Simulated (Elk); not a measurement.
**SrTe: eigenvalues along the path**

```
Sr Te
1.0
     0.00000    3.35584    3.35584
     3.35584    0.00000    3.35584
     3.35584    3.35584    0.00000
Sr Te
1 1
Direct
  0.00000 0.00000 0.00000
  0.50000 0.50000 0.50000
```

Atoms are numbered in the order listed.

The cell is the one relaxed in the Materials Project (mp-1958), not relaxed further here; entries there can be hypothetical.

No spin–orbit coupling, which matters for the heavy atoms here.

Computed with DFT, TB-mBJ exchange potential with LDA correlation, all-electron APW+lo, Dirac cores, scalar-relativistic bands (Elk 11.2.3 with local patches).

Numerical set-up: a Γ-centred 6×6×6 k mesh, Fermi–Dirac smearing of 0.0272 eV, R·Kmax = 8 on the mean sphere radius, lmax = 10, no spin polarisation; local orbitals for empty d or f shells were added to the species files; no run of a second program bears this one out, and levels, gaps and moments can depend on Elk's basis and start.

Path points, in fractions of the reciprocal vectors: Γ (0.000, 0.000, 0.000), X (0.500, 0.000, 0.500), U (0.625, 0.250, 0.625), K (0.375, 0.375, 0.750), L (0.500, 0.500, 0.500), W (0.500, 0.250, 0.750). Levels in eV from the valence-band top; bands 7 to 23, counted from the lowest band of the run. The gap is 2.43 eV, indirect from Γ to X (0.5, 0, 0.5).

```
# k(1/Å) point b7 b8 b9 b10 b11 b12 b13 b14 b15 b16 b17 b18 b19 b20 b21 b22 b23
0.000 Γ -16.90 -16.90 -16.90 -9.66 0.00 0.00 0.00 3.82 3.83 3.83 3.83 4.17 4.17 8.47 11.91 11.91 11.91
0.187 - -16.91 -16.91 -16.91 -9.60 -0.53 -0.11 -0.11 3.64 4.05 4.16 4.16 4.23 4.95 8.85 10.98 10.98 11.23
0.374 - -16.93 -16.91 -16.91 -9.46 -1.31 -0.32 -0.32 3.21 4.35 4.41 4.99 4.99 6.82 9.16 9.75 9.97 9.97
0.562 - -16.95 -16.92 -16.92 -9.33 -1.74 -0.51 -0.51 2.80 4.66 4.71 5.93 5.93 7.29 8.78 9.48 9.48 10.60
0.749 - -16.97 -16.93 -16.93 -9.27 -1.79 -0.62 -0.62 2.52 4.79 4.88 6.36 6.45 6.45 9.47 10.04 10.04 11.03
0.936 X -16.97 -16.93 -16.93 -9.26 -1.74 -0.66 -0.66 2.43 4.60 4.97 6.28 6.53 6.53 9.39 11.14 11.46 11.46
1.046 - -16.97 -16.93 -16.93 -9.25 -1.72 -0.80 -0.69 2.57 4.74 5.08 6.27 6.47 6.47 9.22 10.70 11.37 11.40
1.157 - -16.96 -16.94 -16.93 -9.22 -1.66 -1.13 -0.76 2.94 5.09 5.40 6.29 6.29 6.31 8.91 10.02 10.94 11.18
1.267 U -16.96 -16.95 -16.92 -9.18 -1.55 -1.50 -0.85 3.45 5.37 5.89 5.99 6.05 6.52 8.68 9.32 10.68 10.70
1.410 - -16.96 -16.95 -16.92 -9.17 -1.66 -1.42 -0.96 3.84 5.20 5.42 5.99 6.30 7.07 8.63 9.11 9.90 10.85
1.554 - -16.96 -16.94 -16.93 -9.16 -1.71 -1.31 -1.08 4.48 4.50 5.30 5.97 6.41 7.71 8.45 9.17 9.23 10.92
1.697 - -16.96 -16.95 -16.92 -9.17 -1.66 -1.42 -0.96 3.84 5.20 5.42 5.99 6.30 7.07 8.63 9.11 9.90 10.85
1.840 K -16.96 -16.95 -16.92 -9.18 -1.55 -1.50 -0.85 3.45 5.37 5.89 5.99 6.05 6.52 8.68 9.32 10.68 10.70
2.039 - -16.97 -16.94 -16.91 -9.15 -1.95 -1.27 -0.96 4.60 5.22 5.27 5.43 6.86 7.08 8.63 8.81 9.25 10.60
2.238 - -16.97 -16.93 -16.91 -9.24 -1.91 -0.88 -0.88 4.58 4.80 4.81 5.81 5.93 7.44 8.64 8.91 8.95 10.88
2.436 - -16.94 -16.92 -16.90 -9.42 -1.37 -0.60 -0.47 4.09 4.28 4.42 4.78 5.88 6.08 8.92 9.37 10.18 11.00
2.635 - -16.92 -16.91 -16.90 -9.59 -0.52 -0.21 -0.13 3.87 3.95 4.04 4.19 4.66 4.69 8.89 10.60 11.09 11.73
2.833 Γ -16.90 -16.90 -16.90 -9.66 0.00 0.00 0.00 3.82 3.83 3.83 3.83 4.17 4.17 8.47 11.91 11.91 11.91
2.996 - -16.91 -16.90 -16.90 -9.61 -0.36 -0.13 -0.13 3.83 3.96 3.96 4.28 4.42 4.42 8.76 10.97 11.38 11.38
3.158 - -16.94 -16.91 -16.91 -9.48 -1.09 -0.41 -0.41 3.86 4.29 4.29 5.10 5.10 5.29 9.11 10.24 10.30 10.30
3.320 - -16.97 -16.91 -16.91 -9.31 -1.79 -0.70 -0.70 4.03 4.79 4.79 6.02 6.02 6.17 8.63 9.13 9.13 11.14
3.482 - -16.99 -16.91 -16.91 -9.16 -2.28 -0.90 -0.90 4.36 5.40 5.40 6.05 6.87 6.87 8.14 8.14 9.15 11.18
3.644 L -17.00 -16.91 -16.91 -9.11 -2.45 -0.98 -0.98 4.62 5.71 5.80 5.80 7.08 7.08 7.85 7.85 9.81 10.78
3.810 - -17.00 -16.91 -16.91 -9.12 -2.35 -1.04 -0.97 4.62 5.36 5.86 5.94 6.86 6.95 8.08 8.14 9.26 10.88
3.975 - -16.98 -16.93 -16.92 -9.14 -2.08 -1.18 -0.98 4.57 4.80 5.93 6.13 6.30 7.02 8.43 8.63 9.11 10.91
4.141 - -16.96 -16.94 -16.93 -9.16 -1.71 -1.31 -1.08 4.48 4.50 5.30 5.97 6.41 7.71 8.45 9.17 9.23 10.92
4.306 W -16.95 -16.95 -16.94 -9.17 -1.36 -1.36 -1.32 4.47 4.47 4.91 5.88 6.54 8.18 8.45 9.24 9.24 11.58
4.462 - -16.96 -16.94 -16.94 -9.19 -1.57 -1.17 -1.08 3.47 4.87 5.52 5.85 6.53 6.79 8.96 9.80 9.97 11.61
4.618 - -16.97 -16.93 -16.93 -9.24 -1.70 -0.84 -0.79 2.72 4.76 5.28 6.28 6.28 6.53 9.12 10.52 11.13 11.58
4.774 X -16.97 -16.93 -16.93 -9.26 -1.74 -0.66 -0.66 2.43 4.60 4.97 6.28 6.53 6.53 9.39 11.14 11.46 11.46
```

Run time: a run of the Elk calculation behind this (2 atoms in its input) took 70 s of wall time on one thread of Arm Neoverse N1. Launch command: `OMP_NUM_THREADS=1 elk`. The host was shared, so the time is rough.
